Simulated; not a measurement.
## A series in volume scale on Si

Free energy against uniform scaling of the volume at fixed shape and fractions; periodic cell, basis, potentials, k mesh and filling as listed. The results are calculated, by an electronic-structure code.

The cell before it is scaled or strained (space group I4_1/amd, No. 141):
```
CELL_PARAMETERS angstrom
-2.37140 2.37140 1.32930
2.37140 -2.37140 1.32930
2.37140 2.37140 -1.32930
ATOMIC_POSITIONS crystal
Si 0.25000 0.75000 0.50000
Si 0.50000 0.50000 0.00000
```

Settings of every row: functional PBE; dispersion none; potentials PAW; wave cutoff 500 eV; density cutoff 2000 eV; k mesh 12x12x12; k shift 0x0x0; occupations cold; smearing width 0.1 eV; spin none.

Limits: coarse k mesh, up to 40 meV an atom off; the cell comes from a prototype or a list of computed structures and needn't be the stable phase.

```csv
row,volume scale,V (Å³/atom),energy above lowest point (meV/atom),pressure (GPa)
1,0.94,14.054,45.6,11.95
2,0.96,14.353,26.3,8.76
3,0.98,14.652,?,?
4,1,14.951,4.1,3.35
5,1.02,15.25,0,1.05
6,1.04,15.549,0,-1.04
7,1.06,15.848,3.8,-2.94
```

Question: what energy above lowest point and pressure should row 3 give?

Worked fit of energy above lowest point. Take u = (V_r/V)^(2/3) − 1 with V_r = 15.101 Å³ an atom, which is twice the finite (Eulerian) strain; such expansions in the strain, on which the Birch-Murnaghan equation of state is built, carry the rest volume and the bulk modulus. The shown rows have u = 0.04907, 0.03445, 0.00668, -0.00652, -0.0193, -0.03168. Least squares give energy above lowest point = 1.48 + 307.8 × u + 12037 × u² meV/atom; a straight line predicts inner rows, each left out in turn, worse (root mean square 7.6 against 0.062 meV/atom). The rows lie off it by 0.0, -0.1, 0.0, 0.0, 0.0, 0.0. Its lowest point lies at u = -0.0128, or V = 15.4 Å³ an atom, and the curvature there gives the bulk modulus at fixed shape and fractions, B = (4/9)(1 + u)² E″(u)/V = 109 GPa. Letting shape and atoms relax would as a rule lower it, by much in layered, chain or molecular crystals. The withheld row has u = 0.02033, so the fit gives 1.48 + 307.8 × (0.02033) + 12037 × (0.02033)² = 12.7 meV/atom.

The calculation gave 12.7 meV/atom. The fit meets it to the printed digit.

Worked fit of pressure. Take u = (V_r/V)^(2/3) − 1 with V_r = 15.101 Å³ an atom, which is twice the finite (Eulerian) strain; such expansions in the strain, on which the Birch-Murnaghan equation of state is built, carry the rest volume and the bulk modulus. The shown rows have u = 0.04907, 0.03445, 0.00668, -0.00652, -0.0193, -0.03168. Least squares give pressure = 2.166 + 174.41 × u + 453.5 × u² + 1130 × u³ GPa; a parabola predicts inner rows, each left out in turn, worse (root mean square 0.023 against 0.0031 GPa). All shown rows lie on it to the printed digit. The pressure vanishes at u = -0.0128, or V = 15.4 Å³ an atom, and there the bulk modulus at fixed shape and fractions is B = −V dP/dV = (2/3)(1 + u) dP/du = 107 GPa. Letting shape and atoms relax would as a rule lower it, by much in layered, chain or molecular crystals. The withheld row has u = 0.02033, so the fit gives 2.166 + 174.41 × (0.02033) + 453.5 × (0.02033)² + 1130 × (0.02033)³ = 5.91 GPa.

The calculation gave 5.9 GPa. The fit lies 0.01 GPa (0.067 % of the column's range) above it, one unit of the last digit.

Run times: 7 timed runs behind this (inputs of 2 atoms) needed 2.8 to 3.4 s of wall time each (median 3.1 s), on one thread of Arm Neoverse V1. The hosts were shared with other jobs. The program was a development build.
